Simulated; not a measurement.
Input, command and steps of a relaxation.

```yaml
crystal:
  lattice:
    - [5.6331657821, 0.0, 5.6331657821]
    - [0.0, -5.6331657821, 5.6331657821]
    - [5.6331657821, -5.6331657821, 0.0]
  atoms:
    - { symbol: Ca, position: [0.0, 0.5, 0.5] }
    - { symbol: Ca, position: [0.0, 0.0, 0.5] }
    - { symbol: Ca, position: [0.5, 0.5, 0.5] }
    - { symbol: Ca, position: [0.5, 0.0, 0.5] }
    - { symbol: Ca, position: [0.0, 0.5, 1.0] }
    - { symbol: Ca, position: [0.0, 0.0, 1.0] }
    - { symbol: Ca, position: [0.5, 0.5, 1.0] }
    - { symbol: Ca, position: [0.5, 0.0, 1.0] }
    - { symbol: S, position: [0.75, 0.75, 0.25] }
    - { symbol: S, position: [0.75, 0.25, 0.25] }
    - { symbol: S, position: [0.25, 0.75, 0.25] }
    - { symbol: S, position: [0.25, 0.25, 0.25] }
    - { symbol: S, position: [0.75, 0.75, 0.75] }
    - { symbol: S, position: [0.75, 0.25, 0.75] }
    - { symbol: S, position: [0.25, 0.75, 0.75] }
    - { symbol: S, position: [0.25, 0.25, 0.75] }
    - { symbol: Li, position: [0.3747070318, 0.8844179544, 0.9002877275] }
total_charge: 1
basis:
  ecutwfc: 420
  xc_grid: 2
kpoints:
  mp_grid: { grid: [2, 2, 2], shift: [0.0, 0.0, 0.0] }
hamiltonian:
  xc: pbesol
scf:
  occupations: { method: gaussian, width: 0.02 }
output:
  forces: true
  stress: false
  eigenvalues: true
  write_density: true
  write_potential: true
  elf: true
  volumetric_format: npy
relax:
  adjacent_minimum: "off"
  f_tol: 0.02
  max_steps: 60
```

```bash
dft run input.yaml --threads 4 --pin off --max-ram 8192MiB --backend cpu --events-out ev --progress --plain --runs-dir out
```

Theory: DFT PBEsol, scalar-relativistic, plane waves, PAW.

The cell holds a point defect: Li interstitial, charge +1.

Of 5 frames 4 are shown, positions in Å and forces in eV/Å; the SCF threshold varies from step to step.

```xyz
17
Lattice="5.6332 0.0000 5.6332 0.0000 -5.6332 5.6332 5.6332 -5.6332 0.0000" Properties=species:S:1:pos:R:3:forces:R:3 pbc="T T T" step=1 free_energy_over_end_meV_per_atom=53.79
Ca    2.8166   -5.6332    2.8166   -0.3050    0.2906   -0.3298
Ca    2.8166   -2.8166    0.0000   -0.2435   -0.3259    0.2879
Ca    5.6332   -5.6332    5.6332    0.3266    0.2437    0.3023
Ca    5.6332   -2.8166    2.8166   -0.8759    0.9079    0.7682
Ca    5.6332   -8.4497    2.8166    0.2873   -0.3011   -0.2435
Ca    5.6332   -5.6332    0.0000   -1.2075   -0.9529   -1.1381
Ca    8.4497   -8.4497    5.6332    0.8775    1.1055   -1.0055
Ca    8.4497   -5.6332    2.8166    1.5675   -1.5035    1.6730
S     5.6332   -5.6332    8.4497   -0.0373   -0.0097    0.0182
S     5.6332   -2.8166    5.6332   -0.0114    0.0147   -0.0073
S     2.8166   -5.6332    5.6332   -0.1716    0.1584    0.2126
S     2.8166   -2.8166    2.8166    0.0091    0.0360    0.0138
S     8.4497   -8.4497    8.4497   -0.3178   -0.4262   -0.3482
S     8.4497   -5.6332    5.6332    0.0197   -0.0157   -0.0397
S     5.6332   -8.4497    5.6332    0.4083   -0.4250    0.3806
S     5.6332   -5.6332    2.8166    0.3699    0.2675   -0.3138
Li    7.1823  -10.0535    7.0929   -0.6959    0.9355   -0.2308
17
Lattice="5.6332 0.0000 5.6332 0.0000 -5.6332 5.6332 5.6332 -5.6332 0.0000" Properties=species:S:1:pos:R:3:forces:R:3 pbc="T T T" step=2 free_energy_over_end_meV_per_atom=11.94
Ca    2.7808   -5.6006    2.7756    0.3223   -0.3056    0.3590
Ca    2.7934   -2.8568    0.0323    0.2807    0.3670   -0.3123
Ca    5.6734   -5.6102    5.6684   -0.3665   -0.2805   -0.3289
Ca    5.5233   -2.7038    2.9165    0.3400   -0.3604   -0.3173
Ca    5.6660   -8.4856    2.7927   -0.3118    0.3289    0.2798
Ca    5.5127   -5.7336   -0.1143    0.2890    0.2169    0.2444
Ca    8.5515   -8.3284    5.5209   -0.2687   -0.3513    0.2855
Ca    8.5499   -5.7297    2.9238    0.1640   -0.1703    0.1358
S     5.6362   -5.6240    8.4414    0.0689    0.0694   -0.0794
S     5.6421   -2.8249    5.6422    0.0708   -0.0706    0.0645
S     2.7911   -5.6081    5.6607    0.0914   -0.1013   -0.0734
S     2.8074   -2.8197    2.8075   -0.0692   -0.0667   -0.0774
S     8.4126   -8.4939    8.4101    0.0134   -0.0359   -0.0010
S     8.4414   -5.6242    5.6362   -0.0836    0.0819    0.0745
S     5.6906   -8.5089    5.6872    0.0624   -0.0703    0.0505
S     5.6701   -5.6019    2.7824    0.0058   -0.0435    0.0183
Li    7.1702  -10.0299    7.1073   -0.6093    0.7929   -0.3225
17
Lattice="5.6332 0.0000 5.6332 0.0000 -5.6332 5.6332 5.6332 -5.6332 0.0000" Properties=species:S:1:pos:R:3:forces:R:3 pbc="T T T" step=3 free_energy_over_end_meV_per_atom=2.30
Ca    2.8244   -5.6409    2.8253    0.0247   -0.0180    0.0347
Ca    2.8212   -2.8191    0.0033   -0.0027    0.0477   -0.0278
Ca    5.6311   -5.6428    5.6318   -0.0422    0.0072   -0.0306
Ca    5.5454   -2.7254    2.8956    0.0326   -0.0552    0.0132
Ca    5.6440   -8.4606    2.8131   -0.0352    0.0435    0.0040
Ca    5.5162   -5.7297   -0.1107    0.1173   -0.0012    0.0771
Ca    8.5406   -8.3396    5.5327   -0.0007   -0.1139    0.0510
Ca    8.5606   -5.7386    2.9359    0.1230   -0.1504    0.0797
S     5.6609   -5.6220    8.4259   -0.0113   -0.0030    0.0016
S     5.6517   -2.8397    5.6439   -0.0024    0.0049   -0.0031
S     2.7689   -5.5903    5.6889    0.1390   -0.1383   -0.1283
S     2.8063   -2.8426    2.7985    0.0016    0.0108   -0.0008
S     8.4166   -8.5077    8.4071    0.0252    0.0296    0.0321
S     8.4241   -5.6123    5.6635    0.0015   -0.0004   -0.0104
S     5.6910   -8.5146    5.6797    0.0215   -0.0128    0.0349
S     5.6895   -5.6003    2.7693   -0.0582   -0.0591    0.0669
Li    7.1203   -9.9581    7.0867   -0.3337    0.4085   -0.1945
17
Lattice="5.6332 0.0000 5.6332 0.0000 -5.6332 5.6332 5.6332 -5.6332 0.0000" Properties=species:S:1:pos:R:3:forces:R:3 pbc="T T T" step=5 free_energy_over_end_meV_per_atom=0.00
Ca    2.8276   -5.6472    2.8229    0.0029   -0.0034    0.0021
Ca    2.8269   -2.8244    0.0002    0.0049    0.0010   -0.0026
Ca    5.6378   -5.6468    5.6331   -0.0011   -0.0048   -0.0020
Ca    5.5412   -2.7276    2.9189   -0.0053    0.0048    0.0078
Ca    5.6385   -8.4580    2.8218   -0.0020    0.0013    0.0044
Ca    5.5394   -5.7449   -0.0985    0.0002   -0.0047   -0.0009
Ca    8.5581   -8.3595    5.5352    0.0053    0.0010   -0.0025
Ca    8.5596   -5.7459    2.9219    0.0023   -0.0031    0.0008
S     5.6613   -5.6247    8.4327    0.0005   -0.0005    0.0001
S     5.6605   -2.8472    5.6552    0.0008   -0.0008    0.0005
S     2.7799   -5.5997    5.6817    0.0055   -0.0057   -0.0070
S     2.8051   -2.8477    2.7998    0.0002   -0.0007    0.0000
S     8.4133   -8.5065    8.4080    0.0032    0.0038    0.0027
S     8.4375   -5.6242    5.6566    0.0001   -0.0002    0.0004
S     5.6873   -8.5073    5.6819   -0.0070    0.0072   -0.0073
S     5.6867   -5.6000    2.7748   -0.0041   -0.0036    0.0029
Li    7.0520   -9.8725    7.0446   -0.0063    0.0083    0.0007
```

The run took 16 s on 4 threads of Intel(R) Xeon(R) Platinum 8488C (Sapphire Rapids), on a shared host, peak memory 1.1 GiB.